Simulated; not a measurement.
HRh (Fm-3m), two-dimensional strain map

All numbers below come from an electronic-structure code, DFT PBEsol, scalar-relativistic, plane waves, PAW. Settings: plane waves to 420 eV, k-mesh 20×20×20 (Γ-centred), Gaussian smearing 0.15 eV. No spin polarisation. Energies are free energies at this smearing, counted from the undisturbed cell; pressure is positive in compression.

The starting cell (as given, not relaxed at this level; it stands at -6.3 GPa, and it needn't be the usual structure):

```
H Rh
1.0
     0.00000    2.01248    2.01248
     2.01248    0.00000    2.01248
     2.01248    2.01248    0.00000
H Rh
1 1
Direct
  0.50000 0.50000 0.50000
  0.00000 0.00000 0.00000
```

The cell is strained by p along both x and y and by q along z, fractional coordinates fixed. Points are written (p, q).

Energy above the undisturbed cell in meV/atom (a dash: not computed):

```csv
p \ q,-0.050,-0.025,0.000,0.025,0.050
-0.050,?,71.4,44.6,31.0,28.4
-0.025,37.5,–,1.4,–,11.0
0.000,5.9,-2.9,0.0,–,?
0.050,?,–,85.2,–,158.0
```

(1) Fill in the withheld energies.

Results:

(1) (-0.050, -0.050): 114.1; (0.000, 0.050): 32.9; (0.050, -0.050): 40.2.

Cost: 15 of the runs behind this (PBEsol single point; inputs of 2 atoms) needed 3.3 to 9.7 s of wall time each (median 8.6 s), on one thread (processor not recorded). Launch command: `dft run input.yaml --threads 1 --pin off --max-ram 1228MiB --backend cpu --events-out ev --progress --plain --runs-dir out`. The program was a development build.
